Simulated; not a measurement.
Runs of the program on TaRu. Symmetry: P4/mmm, No. 123, tetragonal system. The conventional cell has a = 3.053 Å, b = 3.053 Å, c = 3.389 Å, α = 90.00°, β = 90.00°, γ = 90.00°. Ta (site symmetry 4/mmm) is surrounded by 8 Ru at 2.74 Å and 4 Ta at 3.05 Å. Ru (site symmetry 4/mmm) has 8 Ta at 2.74 Å and 4 Ru at 3.05 Å as nearest neighbours.

```csv
task,level,spin,k mesh,cutoff (eV),q mesh,points for each segment of the path,atoms under strain,gap on the mesh (eV),pressure (GPa),V0 of scaled cells (Å³/atom),B0 (GPa)
equation of state,r2SCAN,off,9 × 9 × 8,500,-,-,-,-,-,15.72,(a)
phonons,PBEsol,off,8 × 8 × 8,420,2 × 2 × 2,8,-,none,-,-,-
elastic constants,PBEsol,off,8 × 8 × 8,420,-,-,clamped,none,-5.2,-,-
equation of state,LDA,off,9 × 9 × 8,420,-,-,-,-,-,15.18,288
band structure,PBEsol,"SOC, no magnetisation",9 × 9 × 8,420,-,14,-,none,-5.2,-,-
```

Alike in all rows: potentials or basis built-in PAW; cell as given; smearing fermi-dirac 0.05 eV.

Question: Fill in the values left out.

Answer: (a) 270.

Caveats: the PAW data sets come from PBE, with cores solved anew for the run's functional, which leaves a small shift of forces and pressure (some runs); the cell was scaled at fixed shape and fractional positions, which overstates the stiffness of a crystal with free parameters, most of all of layers and chains (some runs); the PAW data sets were made with another functional, which shifts forces and pressure a little (some runs); some modes are imaginary (some runs); the cell is more than 3 GPa from zero pressure, which shifts response properties (some runs); elastic constants of metals need much finer meshes, so these are rough (some runs).

A k mesh can miss the band edges, and rows without SOC leave out spin-orbit coupling on Ru, Ta.

A gap of «none» marks a metal or a gap under the smearing width.

Wall time of the runs: PBEsol band structure with spin-orbit coupling (2 atoms), 11 s; PBEsol elastic-constant run (2 atoms), 12 s; r2SCAN equation of state (2 atoms), 17 s; LDA equation of state (2 atoms), 53 s; PBEsol phonon run, 59 s. They ran on 2 threads of Intel Xeon Platinum 8488C (Sapphire Rapids) or Intel Xeon at 2.5 GHz (Skylake/Cascade Lake). This isn't a like-for-like benchmark. The hosts were shared, so the times are rough. The program was a development build.
